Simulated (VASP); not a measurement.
# TiSe₂: core-level shifts with a core hole

TiSe₂, slab, 24 atoms in the cell. PBE, core levels, final state with a core hole; PAW potentials Se, Ti_sv (PBE set).

Element with the hole: Se; Shell: 3d; Electrons taken from the shell: 0.25; Excited electron: added to the valence; Cell repeated: 2 × 2 × 1.

## Input

INCAR:
```
SYSTEM = TiSe2
  GGA = PE
  PREC = Accurate
  ENCUT = 350
  EDIFF = 1E-5
  LREAL = Auto
  LASPH = .TRUE.
  ALGO = Normal
  NELM = 120
  LWAVE = .FALSE.
  LCHARG = .FALSE.
  ISMEAR = 0
  SIGMA = 0.05
  ICORELEVEL = 2
  CLNT = 1
  CLN = 3
  CLL = 2
  CLZ = 0.25
  NBANDS = 116
```

KPOINTS:
```
k-points
0
Gamma
  3 3 1
```

POSCAR.step1:
```
TiSe2
1.0
    7.0720036133      0.0000000000      0.0000000000
   -3.5360018066      6.1245347847      0.0000000000
    0.0000000000      0.0000000000     24.0684416000
Se Se Ti
1 15 8
Direct
    0.1666666667      0.3333333333      0.4389333458
    0.3333333334      0.1666666667      0.3116113675
    0.3333333334      0.6666666667      0.3116113675
    0.8333333334      0.1666666667      0.3116113675
    0.8333333334      0.6666666667      0.3116113675
    0.1666666667      0.8333333333      0.4389333458
    0.6666666667      0.3333333333      0.4389333458
    0.6666666667      0.8333333333      0.4389333458
    0.3333333334      0.1666666667      0.5610666542
    0.3333333334      0.6666666667      0.5610666542
    0.8333333334      0.1666666667      0.5610666542
    0.8333333334      0.6666666667      0.5610666542
    0.1666666667      0.3333333333      0.6883886325
    0.1666666667      0.8333333333      0.6883886325
    0.6666666667      0.3333333333      0.6883886325
    0.6666666667      0.8333333333      0.6883886325
    0.0000000000      0.0000000000      0.3752723566
    0.0000000000      0.5000000000      0.3752723566
    0.5000000000      0.0000000000      0.3752723566
    0.5000000000      0.5000000000      0.3752723566
    0.0000000000      0.0000000000      0.6247276434
    0.0000000000      0.5000000000      0.6247276434
    0.5000000000      0.0000000000      0.6247276434
    0.5000000000      0.5000000000      0.6247276434
```

POSCAR.step2:
```
TiSe2
1.0
    7.0720036133      0.0000000000      0.0000000000
   -3.5360018066      6.1245347847      0.0000000000
    0.0000000000      0.0000000000     24.0684416000
Se Se Ti
1 15 8
Direct
    0.3333333334      0.1666666667      0.3116113675
    0.3333333334      0.6666666667      0.3116113675
    0.8333333334      0.1666666667      0.3116113675
    0.8333333334      0.6666666667      0.3116113675
    0.1666666667      0.3333333333      0.4389333458
    0.1666666667      0.8333333333      0.4389333458
    0.6666666667      0.3333333333      0.4389333458
    0.6666666667      0.8333333333      0.4389333458
    0.3333333334      0.1666666667      0.5610666542
    0.3333333334      0.6666666667      0.5610666542
    0.8333333334      0.1666666667      0.5610666542
    0.8333333334      0.6666666667      0.5610666542
    0.1666666667      0.3333333333      0.6883886325
    0.1666666667      0.8333333333      0.6883886325
    0.6666666667      0.3333333333      0.6883886325
    0.6666666667      0.8333333333      0.6883886325
    0.0000000000      0.0000000000      0.3752723566
    0.0000000000      0.5000000000      0.3752723566
    0.5000000000      0.0000000000      0.3752723566
    0.5000000000      0.5000000000      0.3752723566
    0.0000000000      0.0000000000      0.6247276434
    0.0000000000      0.5000000000      0.6247276434
    0.5000000000      0.0000000000      0.6247276434
    0.5000000000      0.5000000000      0.6247276434
```

Commands (each step's output is kept before the next begins):
```
cat potpaw_PBE.64/Se/POTCAR potpaw_PBE.64/Se/POTCAR potpaw_PBE.64/Ti_sv/POTCAR > POTCAR
cp POSCAR.step1 POSCAR
mpirun -np 4 vasp_std > vasp.out
rm WAVECAR CHG
cp POSCAR.step2 POSCAR
mpirun -np 4 vasp_std > vasp.out
```

## Result

Se 3d binding energy by site (the hole sits on the first atom of each POSCAR):

| Site | Against the first (eV) |
|---|---|
| first atom of POSCAR.step1 | 0.00 |
| first atom of POSCAR.step2 | -0.08 |

VASP 6.6.1 took 278 s on 4 cores (Intel Xeon Platinum 8488C (Sapphire Rapids)), a shared host.
